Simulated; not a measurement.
Crystal: YS.

```
Y S
1.0
     0.00000    2.74365    2.74365
     2.74365    0.00000    2.74365
     2.74365    2.74365    0.00000
Y S
1 1
Direct
  0.50000 0.50000 0.50000
  0.00000 0.00000 0.00000
```

```yaml
Program: an electronic-structure code
Task: relaxation of cell and atoms
Functional: PBEsol
Potentials_or_basis: built-in PAW
Cutoff: "420 eV (not typed: the program's choice for these potentials)"
k_mesh: 8 × 8 × 8
Occupations: fermi-dirac, width 0.05 eV
Spin: no spin polarisation
Hubbard_terms: Y d U = 5 eV
```

At the start: volume 20.65 Å³/atom.

**Question.** Where does the relaxation end?

**Answer.** It ends after 5 steps and the volume is 21.89 Å³/atom (+6.0 %); space group Fm-3m (No. 225, to 0.05 Å).

Step by step:
```tsv
step	energy change (eV)	largest force (eV/Å)	volume (Å³)
1	0.0000	0.0000	41.31
2	-0.0157	0.0000	45.91
3	-0.0382	0.0000	44.03
4	-0.0385	0.0000	43.78
5	-0.0386	0.0000	43.78
```

Final structure:
```
Y S
1.0
     0.00000    2.79727    2.79727
     2.79727    0.00000    2.79727
     2.79727    2.79727    0.00000
Y S
1 1
Direct
  0.50000 0.50000 0.50000
  0.00000 0.00000 0.00000
```

Caveat: the plane-wave basis is chosen anew once the cell has moved, so the energies of steps on either side of that aren't comparable; U without spin polarisation on a metal has little footing; the PAW data sets come from PBE, with cores solved anew for the run's functional, which leaves a small shift of forces and pressure.

Run time: the PBEsol+U cell relaxation behind this (2 atoms in its input) took 3.9 s (wall time) on 2 threads of Arm Neoverse V2, with a peak memory of 0.31 GiB. The command was `dft run input.yaml --threads 2 --pin off --max-ram 5632MiB --backend cpu --events-out ev --progress --plain --runs-dir out`. The host was shared with other jobs. The program was a development build.
